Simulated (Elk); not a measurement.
# RbH under changes of volume

One of the cells (27.503 Å³/atom); the others are scaled copies at fixed shape and fractional positions:

```
CELL_PARAMETERS angstrom
0.00000 3.01850 3.01850
3.01850 0.00000 3.01850
3.01850 3.01850 0.00000
ATOMIC_POSITIONS crystal
Rb 0.00000 0.00000 0.00000
H 0.50000 0.50000 0.50000
```

- Program: Elk 11.2.3 (patched build)
- Functional: LDA
- Potentials or basis: APW+lo converged
- rgkmax: 10
- k mesh: 8 × 8 × 8
- Occupations: fermi-dirac, width 0.05 eV
- Spin: no spin polarisation

```tsv
volume (Å³/atom)	energy over the lowest point (meV/atom)	gap on the mesh (eV)
25.852	0.00	2.49
26.402	3.32	2.51
26.953	7.39	2.52
27.503	12.12	2.53
28.053	17.45	2.55
28.603	?	?
29.153	29.68	2.56
```

What does the run at 28.603 Å³/atom give?

Energy over the lowest point 23.33 meV/atom; gap on the mesh 2.56 eV.

Worked out: A Birch-Murnaghan fit of order 3 (a polynomial in V^(-2/3)) to the other rows has no minimum within the range. It gives 23.32 meV/atom at 28.603 Å³/atom, against the run's 23.33. A straight line through the other rows of the gap, of slope 0.586 eV per unit of ln V (its deformation potential), gives 2.55 eV, against the run's 2.56.

Energies are extrapolated to zero smearing.

A mesh can miss the band edges. Spin-orbit coupling on Rb is left out.

Cost: 7 timed runs behind this (LDA equation of state; inputs of 2 atoms) took 47 to 57 s of wall time each (median 52 s), on 2 threads of Intel Xeon 6975P-C (Granite Rapids). Launch command: `OMP_NUM_THREADS=2 elk`. The hosts were shared, so the times are rough.
